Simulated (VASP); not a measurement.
# Si7Ge (P-43m) in VASP: a series of runs, part 2 of 2

VASP 6.6.1. The steps go on from the part before.

## (3) Relaxation of cell and atoms, PBE

This run uses another cell than the first one, of 20.41 Å³/atom, 0.981 times its volume.

File INCAR:

```
SYSTEM = Si7Ge
PREC = Accurate
ENCUT = 600
EDIFF = 1E-6
ISMEAR = 0
SIGMA = 0.02
LREAL = .FALSE.
LASPH = .TRUE.
NELM = 100
ALGO = Fast
ISIF = 3
LWAVE = .FALSE.
LCHARG = .FALSE.
GGA = PE
IBRION = 2
NSW = 100
EDIFFG = -0.01
```

File KPOINTS:

```
regular mesh
0
G
  8 8 8
  0 0 0
```

File POSCAR:

```
Si7Ge
1.0
    5.4653949700      0.0000000000      0.0000000000
    0.0000000000      5.4653949700      0.0000000000
    0.0000000000      0.0000000000      5.4653949700
Si Ge
7 1
Direct
    0.2526152100      0.2526152100      0.2526152100
    0.0000000000      0.5000000000      0.5000000000
    0.5000000000      0.5000000000      0.0000000000
    0.5000000000      0.0000000000      0.5000000000
    0.7473847900      0.2526152100      0.7473847900
    0.7473847900      0.7473847900      0.2526152100
    0.2526152100      0.7473847900      0.7473847900
    0.0000000000      0.0000000000      0.0000000000
```

Potentials or basis: VASP PAW PBE potentials, release 64 (Si, Ge_d).

Started as:

```console
> cat potpaw_PBE.64/Si/POTCAR potpaw_PBE.64/Ge_d/POTCAR > POTCAR
> mpirun -np 1 vasp_std > vasp.out
```

OUTCAR:

```text
SYSTEM = Si7Ge
   PREC = Accurate
   ENCUT = 600
   EDIFF = 1E-6
   ISMEAR = 0
   LREAL = .FALSE.
   LASPH = .TRUE.
   NELM = 100
   ISIF = 3
   GGA = PE
   IBRION = 2
   NSW = 100
   EDIFFG = -0.01

 ion  position               nearest neighbor table
   1  0.253  0.253  0.253-   2 2.36   3 2.36   4 2.36   8 2.39
   2  0.000  0.500  0.500-   1 2.36   5 2.36   6 2.36   7 2.36
   3  0.500  0.500  0.000-   1 2.36   5 2.36   6 2.36   7 2.36
   4  0.500  0.000  0.500-   1 2.36   5 2.36   6 2.36   7 2.36
   5  0.747  0.253  0.747-   2 2.36   3 2.36   4 2.36   8 2.39
   6  0.747  0.747  0.253-   2 2.36   3 2.36   4 2.36   8 2.39
   7  0.253  0.747  0.747-   2 2.36   3 2.36   4 2.36   8 2.39
   8  0.000  0.000  0.000-   1 2.39   5 2.39   6 2.39   7 2.39

  LATTYP: Found a simple cubic cell.
 ALAT       =     5.4653949700

  Lattice vectors:

 A1 = (   5.4653949700,   0.0000000000,   0.0000000000)
 A2 = (   0.0000000000,   5.4653949700,   0.0000000000)
 A3 = (   0.0000000000,   0.0000000000,   5.4653949700)

Analysis of symmetry for initial positions (statically):
=====================================================================
 Subroutine PRICEL returns:
 Original cell was already a primitive cell.

 Routine SETGRP: Setting up the symmetry group for a
 simple cubic supercell.

 Subroutine GETGRP returns: Found 24 space group operations
 (whereof 24 operations were pure point group operations)
 out of a pool of 48 trial point group operations.

The static configuration has the point symmetry T_d .

Analysis of symmetry for dynamics (positions and initial velocities):
=====================================================================
 Subroutine PRICEL returns:
 Original cell was already a primitive cell.

 Routine SETGRP: Setting up the symmetry group for a
 simple cubic supercell.

 Subroutine GETGRP returns: Found 24 space group operations
 (whereof 24 operations were pure point group operations)
 out of a pool of 48 trial point group operations.

The dynamic configuration has the point symmetry T_d .

 Subroutine INISYM returns: Found 24 space group operations
 (whereof 24 operations are pure point group operations),
 and found     1 'primitive' translations

----------------------------------------------------------------------------------------

                                     Primitive cell

  volume of cell :     163.2543

  direct lattice vectors                    reciprocal lattice vectors
     5.465394970  0.000000000  0.000000000     0.182969393  0.000000000  0.000000000
     0.000000000  5.465394970  0.000000000     0.000000000  0.182969393  0.000000000
     0.000000000  0.000000000  5.465394970     0.000000000  0.000000000  0.182969393

  length of vectors
     5.465394970  5.465394970  5.465394970     0.182969393  0.182969393  0.182969393

  position of ions in fractional coordinates (direct lattice)
     0.252615210  0.252615210  0.252615210
     0.000000000  0.500000000  0.500000000
     0.500000000  0.500000000  0.000000000
     0.500000000  0.000000000  0.500000000
     0.747384790  0.252615210  0.747384790
     0.747384790  0.747384790  0.252615210
     0.252615210  0.747384790  0.747384790
     0.000000000  0.000000000  0.000000000

  ion indices of the primitive-cell ions
   primitive index   ion index
                 1           1
                 2           2
[... 62 lines left out ...]
   total plane-waves  NPLWV = 110592
   dimension x,y,z NGX =    48 NGY =   48 NGZ =   48
   dimension x,y,z NGXF=    96 NGYF=   96 NGZF=   96
   ions per type =               7   1
   NGX,Y,Z   is equivalent  to a cutoff of  14.60, 14.60, 14.60 a.u.
   NGXF,Y,Z  is equivalent  to a cutoff of  29.20, 29.20, 29.20 a.u.
 SYSTEM =  Si7Ge
   PREC   = accura    normal or accurate (medium, high low for compatibility)
   ISTART =      0    job   : 0-new  1-cont  2-samecut
   ICHARG =      2    charge: 1-file 2-atom 10-const
   ISPIN  =      1    spin polarized calculation?
   LNONCOLLINEAR =      F non collinear calculations
   LSORBIT =      F    spin-orbit coupling
   LASPH  =      T    aspherical Exc in radial PAW
   ENCUT  =  600.0 eV  44.10 Ry    6.64 a.u.  10.92 10.92 10.92*2*pi/ulx,y,z
   NELM   =    100;   NELMIN=  2; NELMDL= -5     # of ELM steps
   EDIFF  = 0.1E-05   stopping-criterion for ELM
   LREAL  =      F    real-space projection
   EDIFFG = -.1E-01   stopping-criterion for IOM
   NSW    =    100    number of steps for IOM
   IBRION =      2    ionic relax: 0-MD 1-quasi-New 2-CG
   NFREE  =      1    steps in history (QN), initial steepest desc. (CG)
   ISIF   =      3    stress and relaxation
   ISYM   =      2    0-nonsym 1-usesym 2-fastsym
   POTIM  = 0.5000    time-step for ionic-motion
   TEBEG  =    0.0;   TEEND  =   0.0 temperature during run
   PSTRESS=    0.0 pullay stress
   NELECT =      42.0000    total number of electrons
   NUPDOWN=      -1.0000    fix difference up-down
   EMIN   =  10.00;   EMAX   =-10.00  energy-range for DOS
   EFERMI =   0.00;   METHOD = LEGACY
   ISMEAR =     0;   SIGMA  =   0.02  broadening in eV -4-tet -1-fermi 0-gaus
   EFERMI_NEDOS =   21; number of points for ismear=-14 and -15
   IALGO  =     68    algorithm
   IMIX   =      4    mixing-type and parameters
     AMIX     =   0.40;   BMIX     =  1.00
     AMIX_MAG =   1.60;   BMIX_MAG =  1.00
  volume/ion in A,a.u.               =      20.41       137.71
  Fermi-wavevector in a.u.,A,eV,Ry     =   1.041205  1.967593 14.750192  1.084109
  Thomas-Fermi vector in A             =   2.175816
   LORBIT       =      0    0 simple, 1 ext, 2 COOP (PROOUT), +10 PAW based schemes
   GGA     = PE    functional components
   LHFCALC =     F    Hartree Fock is set to
   AEXX    =    0.0000 exact exchange contribution
   IVDW    =     0    specifies the selected vdW correction
   LEPSILON=     F    determine dielectric tensor
   LRPA    =     F    only Hartree local field effects (RPA)
 conjugate gradient relaxation of ions
 non-spin polarized calculation
 RMM-DIIS sequential band-by-band and
 Gauss-broadening in eV      SIGMA  =   0.02
  energy-cutoff  :      600.00
  volume of cell :      163.25
 maximum number of plane-waves:      5520
 NGX is ok and might be reduce to    48
   NGX = 21   NGY = 21   NGZ = 21

--------------------------------------- Ionic step        1  -------------------------------------------

 number of electron      42.0000003 magnetization

 Free energy of the ion-electron system (eV)
  ---------------------------------------------------
  ext. energy  EPLUGINS =         0.00000000
  ---------------------------------------------------
  free energy    TOTEN  =       -42.41761842 eV

  energy without entropy =      -42.41761842  energy(sigma->0) =      -42.41761842

------------------------ aborting loop because EDIFF is reached ----------------------------------------

  FORCE on cell =-STRESS in cart. coord.  units (eV):
  Direction    XX          YY          ZZ          XY          YZ          ZX
  --------------------------------------------------------------------------------------
  -------------------------------------------------------------------------------------
  Total        1.6774764      1.6774764      1.6774764     -0.0000000      0.0000000      0.0000000
  in kB       16.4627487     16.4627487     16.4627487     -0.0000000      0.0000000      0.0000000
  external PRESSURE =      16.4627487 kB  Pullay stress =       0.0000000 kB
[... 155 lines left out ...]
--------------------------------------- Ionic step        5  -------------------------------------------

 number of electron      42.0000011 magnetization

 Free energy of the ion-electron system (eV)
  ---------------------------------------------------
  ext. energy  EPLUGINS =         0.00000000
  ---------------------------------------------------
  free energy    TOTEN  =       -42.43330789 eV

  energy without entropy =      -42.43330789  energy(sigma->0) =      -42.43330789

 E-fermi :   5.6063     XC(G=0):  -9.3989

 val. band max:        5.4925945043   @ k =   0.0000   0.0000   0.0000
 cond. band min:       5.9121200537   @ k =   0.0000   0.0000   0.0000
 fundamental gap:      0.4195255494
 Fermi energy:         5.6062864361

 k-point     1 :       0.0000    0.0000    0.0000
  band No.  band energies     occupation
      1     -18.6313      2.00000
      2     -18.6313      2.00000
      3     -18.6313      2.00000
      4     -18.6074      2.00000
      5     -18.6074      2.00000
      6      -6.4302      2.00000
[... 685 lines left out ...]
     25       8.3596      0.00000
     26       8.7729      0.00000

 [... further k-points ...]

------------------------ aborting loop because EDIFF is reached ----------------------------------------

  FORCE on cell =-STRESS in cart. coord.  units (eV):
  Direction    XX          YY          ZZ          XY          YZ          ZX
  --------------------------------------------------------------------------------------
  -------------------------------------------------------------------------------------
  Total        0.0536123      0.0536123      0.0536123     -0.0000000      0.0000000      0.0000000
  in kB        0.5167048      0.5167048      0.5167048     -0.0000000      0.0000000      0.0000000
  external PRESSURE =       0.5167048 kB  Pullay stress =       0.0000000 kB
[... 23 lines left out ...]
  FREE ENERGIE OF THE ION-ELECTRON SYSTEM (eV)
  ---------------------------------------------------
  free  energy   TOTEN  =       -42.4333078890 eV

  energy  without entropy=      -42.4333078890  energy(sigma->0) =      -42.43330789

 reached required accuracy - stopping structural energy minimisation
```

Wall time 5.5 min (1 thread of Intel Xeon 6975P-C (Granite Rapids), shared host); peak memory 0.44 GiB.

What came out:

```
Free energy                            : -42.4333 eV
Relaxed volume                         : 20.78 Å³/atom
Relaxed cell                           : a = 5.498 Å, b = 5.498 Å, c = 5.498 Å, α = 90.00°, β = 90.00°, γ = 90.00°
Space group after relaxing (to 0.05 Å) : P-43m (No. 215)
Energy gained by relaxing              : 2.0 meV/atom
Ionic steps                            : 5
Pressure after relaxing                : 0.1 GPa
Largest force after relaxing           : 0.007 eV/Å
Band gap on the k mesh                 : 0.42 eV, direct
```

Forces on the atoms (eV/Å):
```
Si   0.004  0.004  0.004
Si   0.000  0.000  0.000
Si   0.000  0.000  0.000
Si   0.000  0.000  0.000
Si  -0.004  0.004 -0.004
Si  -0.004 -0.004  0.004
Si   0.004 -0.004 -0.004
Ge   0.000  0.000  0.000
```

The path:
| step | energy change (eV) | largest force (eV/Å) | pressure (GPa) | volume (Å³) |
| --- | --- | --- | --- | --- |
| 1 | 0.0000 | 0.0469 | 1.65 | 163.25 |
| 2 | -0.0097 | 0.0125 | -0.98 | 168.26 |
| 3 | -0.0156 | 0.0255 | 0.00 | 166.33 |
| 4 | -0.0156 | 0.0248 | -0.05 | 166.39 |
| 5 | -0.0157 | 0.0067 | 0.05 | 166.24 |

Final structure:
```
CELL_PARAMETERS angstrom
5.49850 0.00000 0.00000
0.00000 5.49850 0.00000
0.00000 0.00000 5.49850
ATOMIC_POSITIONS crystal
Si 0.25288 0.25288 0.25288
Si 0.00000 0.50000 0.50000
Si 0.50000 0.50000 0.00000
Si 0.50000 0.00000 0.50000
Si 0.74712 0.25288 0.74712
Si 0.74712 0.74712 0.25288
Si 0.25288 0.74712 0.74712
Ge 0.00000 0.00000 0.00000
```

Levels at points of the mesh, in eV from the valence-band top:
```csv
k point,band 18,band 19,band 20,band 21,band 22,band 23,band 24,band 25
"(0.00, 0.00, 0.00)",-2.79,0.00,0.00,0.00,0.42,0.81,0.81,0.82
"(0.50, 0.00, 0.00)",-1.93,-1.93,-1.79,-1.79,1.05,1.22,3.10,3.11
"(0.50, 0.50, 0.00)",-1.46,-1.33,-1.24,-1.24,2.30,2.30,2.38,2.58
"(0.50, 0.50, 0.50)",-1.26,-1.06,-1.06,-1.06,0.97,1.41,1.41,1.41
```

## (4) Single point, PBE

This run uses another cell than the first one, of 20.41 Å³/atom, 0.981 times its volume.

File INCAR:

```
PREC = Accurate ; ENCUT = 520
EDIFF = 1E-6 ; ISMEAR = 0
SIGMA = 0.1 ; LREAL = F
LASPH = T ; NELM = 100
ALGO = Normal ; ISIF = 2
LWAVE = F ; LCHARG = T
GGA = PE ; LELF = T
LVHAR = T ; NBANDS = 31
```

File KPOINTS:

```
regular mesh
0
Gamma
  4 4 4
```

POSCAR is that of step 3.

Started as:

```console
> cat potpaw_PBE.64/Si/POTCAR potpaw_PBE.64/Ge_d/POTCAR > POTCAR
> mpirun -np 1 vasp_std > vasp.out
```

It took 25 s on 1 thread of Intel Xeon 6975P-C (Granite Rapids), shared host; peak memory 0.26 GiB.

The run converged. Its results:

- Free energy: -42.3952 eV
- Pressure: 1.6 GPa
- Largest force: 0.047 eV/Å
- Band gap on the k mesh: 0.40 eV, direct

Forces on the atoms (eV/Å):
```
Si   0.027  0.027  0.027
Si   0.000  0.000  0.000
Si   0.000  0.000  0.000
Si   0.000  0.000  0.000
Si  -0.027  0.027 -0.027
Si  -0.027 -0.027  0.027
Si   0.027 -0.027 -0.027
Ge   0.000  0.000  0.000
```

Levels at points of the mesh, in eV from the valence-band top:
| k point | band 18 | band 19 | band 20 | band 21 | band 22 | band 23 | band 24 | band 25 |
| --- | --- | --- | --- | --- | --- | --- | --- | --- |
| (0.00, 0.00, 0.00) | -2.84 | 0.00 | 0.00 | 0.00 | 0.40 | 0.78 | 0.78 | 0.78 |
| (0.50, 0.00, 0.00) | -1.96 | -1.96 | -1.83 | -1.83 | 1.03 | 1.21 | 3.10 | 3.12 |
| (0.50, 0.50, 0.00) | -1.47 | -1.35 | -1.27 | -1.27 | 2.32 | 2.32 | 2.40 | 2.60 |
| (0.50, 0.50, 0.50) | -1.28 | -1.09 | -1.09 | -1.09 | 1.03 | 1.47 | 1.47 | 1.47 |

A k mesh can miss the band edges.

## (5) Summary

```csv
task,cell,k mesh,cutoff (eV),smearing,gap on the mesh (eV),pressure (GPa),largest force (eV/Å)
single point,"P-43m, 20.8 Å³/atom",8 × 8 × 8,520,gaussian 0.02 eV,0.42,0.0,0.01
relaxation of cell and atoms,relaxed,8 × 8 × 8,600,gaussian 0.02 eV,0.42,0.1,0.01
single point,"P-43m, 20.41 Å³/atom",4 × 4 × 4,520,gaussian 0.1 eV,0.40,1.6,0.05
```

Alike in all rows: level PBE; potentials or basis VASP PAW PBE potentials, release 64 (Si, Ge_d); no spin polarisation.

Absolute energies hang on the potentials; compare differences alone.
